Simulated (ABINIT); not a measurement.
TiAs, 4 atoms in the cell. It takes space group P6_3/mmc (No. 194, hexagonal). Conventional cell: a = 3.578 Å, b = 3.578 Å, c = 6.006 Å, α = 90.00°, β = 90.00°, γ = 120.00°. As (site symmetry -6m2) is surrounded by 6 Ti at 2.55 Å. Around Ti (site symmetry -3m) lie 6 As at 2.55 Å. The cell is a database's computed one. The cell isn't the ideal one: cell relaxed.

| Item | Value |
| --- | --- |
| Program | ABINIT 10.8.3 (patched build) |
| Task | single point |
| Functional | LDA |
| Potentials or basis | PseudoDojo NC SR LDA v0.4.1 standard |
| Cutoff | 1143 eV |
| k mesh | 6 × 6 × 4 |
| Occupations | fermi-dirac, width 0.05 eV |
| Spin | no spin polarisation |

Potentials or basis: PseudoDojo NC SR LDA v0.4.1 standard.

Command:

```bash
$ mpirun --bind-to none -np 4 abinit run.abi > log 2>&1
```

Hardware: 4 MPI ranks on Arm Neoverse V2 (shared host).

**Question.** Estimate the wall time of this run.

**Answer.** Wall time 110 s on 4 MPI ranks on Arm Neoverse V2, with other jobs on the host, peak memory 0.36 GiB a rank. Counts: scf iterations 26, mpi ranks 4, k points 21, bands 33, plane waves 5858.
